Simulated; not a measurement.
The system is YSb.

```xyz
2
Lattice="0.0000 3.0950 3.0950 3.0950 0.0000 3.0950 3.0950 3.0950 0.0000" Properties=species:S:1:pos:R:3 pbc="T T T"
Sb    0.0000    0.0000    0.0000
Y     3.0950    3.0950    3.0950
```

A run of the program on this cell left the log below. Logs are shortened: lines on timing, memory, paths and dates and some standing lists are left out, and cuts for length are marked.

```text
Warning: RAYON_NUM_THREADS=1 ignored (pool sized by the plan → 1); use --threads N
LAPW: plane waves up to 6.920 Å⁻¹, error target 1.0e-3 eV per atom; small_component_spin mean_spin; Y in spheres of 1.509 Å, 27 of its electrons in bands, Dirac shells []; Sb in spheres of 1.586 Å, 23 of its electrons in bands, Dirac shells [] (how accurate: hamiltonian.pseudopotentials.lapw.basis_error, Limitations)
Engine: dft, x86_64-unknown-linux-gnu
Pseudopotentials: kind: all_electron
Pseudopotential: Sb, LAPW, valence charge 23, lapw/all_electron/scalar/gaussian/Sb, Koelling and Harmon's equation, gaussian nucleus
Pseudopotential: Y, LAPW, valence charge 27, lapw/all_electron/scalar/gaussian/Y, Koelling and Harmon's equation, gaussian nucleus
Functional definition: PBEsol
  exchange = pbesol_x
  correlation = pbesol_c
Crystal: 2 atoms, lattice volume = 59.294 Å³
Basis set: ecut = 182.4227057524405 eV, 331 PW (Γ), exchange–correlation at level 2
Bands: 30, of which v1, the nominal top of the filled ones, is band 25 counted from 1 (24 counted from 0)
Symmetry: 48 space group operations
Space group: Fm-3m (ITA 225), of the structure as read, at distance tolerance 3.9e-5 Å
k-points: 29 of 512
Non-local potential: Sb, projectors of the file, none
Non-local potential: Y, projectors of the file, none
Initial density: superposition of atomic densities (chi_scale 0.1, normalization cell, long waves kept (reshape's long-wave potential 0.00 eV rms))
Initial wavefunctions: plane waves of lowest kinetic energy (no species holds an atomic orbital)
Functional: x = pbesol(κ = 0.804, μ = 0.12345679012345678), c = pbesol(β = 0.046)
iter 1 solved again at ethr=1.01e-3 eV; its pass at ethr=1.00e-1 eV (dr2=5.07e-1 eV) is discarded
SCF iter   1: F=—  HF=-268360.091486 eV  |F-HF|=—  |Δ(HF+E_count)|=         —  Δρ=1.99e-2  dr2=5.07e-1  ethr=1.01e-3  ⟨swp⟩=2.3  Hψ=5194  notcnv=0
preconditioner: auto → none  [insulator: Δε(μ)=0.473 eV  Ē_g=7.118 eV  σ=0.050 eV  W_gap=0.71  n_scr=14 (ndim 8)  ℏωp=13.6 eV  f_vac=0.000  D(μ)=0.35/eV (n_scr^D=0)  ε∞_Penn≈4.7]
iter 2 solved again at ethr=2.13e-5 eV; its pass at ethr=1.01e-3 eV (dr2=1.06e-2 eV) is discarded
SCF iter   2: F=—  HF=-268359.964165 eV  |F-HF|=—  |Δ(HF+E_count)|=   1.27e-1  Δρ=5.17e-3  dr2=1.07e-2  ethr=2.13e-5  ⟨swp⟩=2.0  Hψ=4556  notcnv=0
SCF iter   3: F=—  HF=-268359.957798 eV  |F-HF|=—  |Δ(HF+E_count)|=         —  Δρ=3.49e-3  dr2=1.10e-2  ethr=2.13e-5  ⟨swp⟩=2.2  Hψ=2740  notcnv=0
the basis was enlarged: its passes take 139.6 KiB over the memory plan, 1 of 1 planned eigensolver slots
SCF iter   4: F=—  HF=-268359.958361 eV  |F-HF|=—  |Δ(HF+E_count)|=   5.63e-4  Δρ=4.90e-4  dr2=8.67e-5  ethr=2.13e-5  ⟨swp⟩=2.0  Hψ=2635  notcnv=0
SCF iter   5: F=—  HF=-268359.958392 eV  |F-HF|=—  |Δ(HF+E_count)|=   3.14e-5  Δρ=5.99e-5  dr2=1.08e-6  ethr=1.73e-7  ⟨swp⟩=2.8  Hψ=2666  notcnv=0
SCF iter   6: F=—  HF=-268359.958394 eV  |F-HF|=—  |Δ(HF+E_count)|=   1.87e-6  Δρ=1.15e-5  dr2=5.14e-8  ethr=2.17e-9  ⟨swp⟩=3.0  Hψ=2728  notcnv=0
SCF iter   7: F=-268359.958394 eV  HF=-268359.958394 eV  |F-HF|=3.20e-9  |Δ(HF+E_count)|=   6.62e-8  Δρ=1.89e-6  dr2=1.40e-9  ethr=1.03e-10  ⟨swp⟩=3.0  Hψ=2727  notcnv=0
SCF 1 converged in 7 iterations: F = -268359.958394 eV  dr2 = 1.40e-9
NSCF: frozen V_eff on 85 k-points
SCF converged after 7 iterations
Free energy (F): -268359.958394 eV
Harris-Foulkes:  -268359.958394 eV  (|F-HF|=3.20e-9)
Internal energy: -268359.955756 eV  (E = F + TS)
E sigma→0 (E₀):  -268359.957075 eV
Entropy (-TS):   -0.002639 eV (-1.319 meV/atom)
Fermi energy:    12.028578 eV
--- Per-component energies (eV) ---
  E_band       = -3936.309823
  E_kinetic    = 280712.378712
  E_xc         = -7498.069196
  E_electrostatic = -541574.265272  (all electrons and nuclei)
  E_smearing   = -0.002639  (= −TS)
  E_closure    = 0.000000  (closes the sum)
  E_atoms      = -268348.044920  (free atoms, spherical and without spin; not in F)
  Σ components = -268359.958394   (vs F -268359.958394, Δ=0.00e0)
  Basis errors (estimates in eV, not in F): energy 3.0e-4 per atom: plane waves 2.6e-4 (1.4e-4 summed), levels above the bands 2.3e-36, relativity 8.9e-9, radial functions 3.5e-5, core shells 2.5e-7; eigenvalues (radial functions only) 1.5e-6; not estimated: angular momenta, meshes, grids; target (lapw.basis_error) 1.0e-3; muffin-tin radii Y 1.509 Å, Sb 1.586 Å
--- Forces (eV/Å), atoms counted from 1 ---
  atom   1  Sb    -0.00000000     0.00000000     0.00000000
  atom   2  Y      0.00000000    -0.00000000     0.00000000
  max |Σ_I F_I| component: 3.55e-30 eV/Å
--- Stress (GPa, compression-positive) ---
       -2.134946      -0.000000       0.000000
       -0.000000      -2.134946      -0.000000
        0.000000      -0.000000      -2.134946
  P = ⅓ Tr σ = -2.1349 GPa (-21.349 kbar)
--- Band table (eV; the first three rows and the last of 29) ---
  k-point 0: bands = ["-269.0213", "-269.0213", "-269.0213", "-133.8973", "-133.8973", "-133.8973", "-133.8855", "-133.8855", "-130.9009", "-83.9264", "-83.9264", "-83.9264", "-30.7362", "-15.8773", "-15.8773", "-15.8442", "-15.8442", "-15.8442", "-10.7206", "-10.7206", "-10.7206", "2.1796", "12.7806", "12.7806", "12.7806", "13.1223", "13.1223", "13.1223", "13.7404", "13.7404"]
  k-point 1: bands = ["-269.0213", "-269.0213", "-269.0213", "-133.8973", "-133.8973", "-133.8973", "-133.8855", "-133.8855", "-130.9009", "-83.9264", "-83.9264", "-83.9264", "-30.7354", "-15.8783", "-15.8783", "-15.8441", "-15.8438", "-15.8438", "-10.7356", "-10.7193", "-10.7193", "2.3411", "11.3902", "11.8965", "11.8965", "13.3776", "13.3776", "13.5936", "14.7951", "14.7951"]
  k-point 2: bands = ["-269.0213", "-269.0213", "-269.0213", "-133.8973", "-133.8973", "-133.8973", "-133.8855", "-133.8855", "-130.9009", "-83.9264", "-83.9264", "-83.9264", "-30.7337", "-15.8808", "-15.8808", "-15.8439", "-15.8427", "-15.8427", "-10.7715", "-10.7163", "-10.7163", "2.7819", "9.7138", "11.0114", "11.0114", "13.8427", "13.8699", "13.8699", "16.3782", "16.3782"]
  k-point 28: bands = ["-269.0213", "-269.0213", "-269.0213", "-133.8973", "-133.8973", "-133.8973", "-133.8855", "-133.8855", "-130.9009", "-83.9264", "-83.9264", "-83.9264", "-30.7300", "-15.8807", "-15.8749", "-15.8425", "-15.8425", "-15.8386", "-10.7780", "-10.7780", "-10.7460", "3.5441", "9.6314", "9.6314", "9.8072", "14.3611", "14.3611", "14.7934", "15.5903", "16.0283"]
```

Task: Write the input and the command behind it.

Result: Band structure with PBEsol, no spin polarisation. The files as run (others can give the same):

input.yaml
```yaml
crystal:
  lattice:
    - [0.0, 3.095, 3.095]
    - [3.095, 0.0, 3.095]
    - [3.095, 3.095, 0.0]
  atoms:
    - { symbol: Sb, position: [0.0, 0.0, 0.0] }
    - { symbol: "Y", position: [0.5, 0.5, 0.5] }
kpoints:
  mp_grid: { grid: [8, 8, 8] }
  band_path:
    path:
      - [0.0, 0.0, 0.0]
      - [0.5, 0.0, 0.5]
      - [0.5, 0.25, 0.75]
      - [0.375, 0.375, 0.75]
      - [0.0, 0.0, 0.0]
      - [0.5, 0.5, 0.5]
      - [0.625, 0.25, 0.625]
      - [0.5, 0.25, 0.75]
    npoints: 12
scf:
  occupations: { method: fermi_dirac, width: 0.05 }
hamiltonian:
  xc: pbesol
  pseudopotentials: { kind: all_electron, lapw: { basis_error: 0.001 } }
output:
  forces: true
  stress: true
  eigenvalues: true
```

Potentials or basis: all-electron LAPW, scalar-relativistic.
Run with:
```bash
$ dft run input.yaml --threads 1 --pin off --max-ram 3072MiB --backend cpu --events-out ev --progress --plain --runs-dir out
```

Caveat: spin-orbit coupling is left out, which moves the levels of the heavy elements.

The PBEsol band structure behind this (2 atoms in its input) needed 9.3 s (wall time) on one thread of Intel Xeon Platinum 8488C (Sapphire Rapids), with a peak memory of 0.34 GiB. The host was shared, so the time is rough. The program was a development build.
